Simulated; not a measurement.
Runs of the program on RbCl. Symmetry: Fm-3m, No. 225, cubic system. The conventional cell has a = 6.548 Å, b = 6.548 Å, c = 6.548 Å, α = 90.00°, β = 90.00°, γ = 90.00°. Around Rb (site symmetry m-3m) lie 6 Cl at 3.27 Å. Cl (site symmetry m-3m) is surrounded by 6 Rb at 3.27 Å.

| task | level | potentials or basis | k mesh | cutoff (eV) | smearing | basis error allowed | gap on the mesh (eV) | V0 of scaled cells (Å³/atom) | B0 (GPa) |
| --- | --- | --- | --- | --- | --- | --- | --- | --- | --- |
| equation of state | PBEsol | all-electron LAPW, scalar-relativistic | 7 × 7 × 7 | - | fermi-dirac 0.05 eV | 0.001 eV/atom | - | 35.02 | 16 |
| single point | PBE | all-electron LAPW, scalar-relativistic | 4 × 4 × 4 | 130 | fermi-dirac 0.03 eV | 0.001 eV/atom | 5.05 | - | - |
| dielectric tensor | PBE | all-electron PAW datasets made for the crystal | 7 × 7 × 7 | 250 | fixed | - | 5.05 | - | - |
| equation of state | r2SCAN | all-electron LAPW, scalar-relativistic | 7 × 7 × 7 | - | fermi-dirac 0.05 eV | 0.001 eV/atom | - | 36.17 | (a) |

Alike in all rows: no spin polarisation; cell as given.

**Question.** Fill in the values left out.

**Answer.** (a) 17.

Caveats: an odd mesh through Γ misses points on the zone boundary, where band edges often lie (some runs).

A k mesh can miss the band edges, and the runs leave out spin-orbit coupling on Rb.

The runs don't all hold the same shells in valence.

Time and hardware: 4 timed runs behind this (inputs of 2 atoms) took 2.1 to 39 s of wall time each, on one thread of Arm Neoverse V1. For example: PBE single point, 2.1 s; PBEsol equation of state, 28 s; r2SCAN equation of state, 39 s. The times give a sense of scale, and aren't a controlled comparison. The hosts were shared, so the times are rough. The program was a development build.
